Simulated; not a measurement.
The system is ZrSeS.

```
Zr Se S
1.0
     3.75002    0.00000    0.00000
    -1.87501    3.24762    0.00000
     0.00000    0.00000    6.23482
Zr Se S
1 1 1
Direct
  0.00000 0.00000 0.01251
  0.66667 0.33333 0.75338
  0.33333 0.66667 0.23411
```

The cell comes from a database or a generator and needn't be the stable form of this composition.

Base run:

| Quantity | Value |
| --- | --- |
| Program | unnamed code |
| Functional | LDA |
| Potentials or basis | built-in PAW |
| Cutoff | 420 eV (not typed: the program's choice for these potentials) |
| k mesh | 8 × 8 × 5 |
| Occupations | fermi-dirac, width 0.05 eV |
| Spin | no spin polarisation |

Its results: band gap on the k mesh 0.61 eV, indirect (least direct gap 1.17 eV); pressure -4.4 GPa; largest force 0.332 eV/Å.

Problem. The run is repeated on the same cell with these changes: functional from LDA to PBEsol. What comes out?

Solution. Band gap on the k mesh 0.65 eV, indirect (least direct gap 1.22 eV); pressure -2.4 GPa; largest force 0.178 eV/Å.

PBEsol binds less tightly than LDA, so the same cell stands under more pressure.

Caveats: the PAW data sets come from PBE, with cores solved anew for the run's functional, which leaves a small shift of forces and pressure; this functional lacks dispersion, which binds the layers, so the pressure and a relaxed spacing across them are unreliable (some runs).

Wall time of the runs with 3 atoms in the input: PBEsol band structure, 12 s on 2 threads of AMD EPYC 7R43 (Zen 3); LDA band structure, 15 s on one thread of Intel Xeon at 2.3 GHz. Launch command of the longer: `dft run input.yaml --threads 1 --pin off --max-ram 3584MiB --backend cpu --events-out ev --progress --plain --runs-dir out`. Each time covers all that its run computed. The hosts were shared with other jobs. The program was a development build.
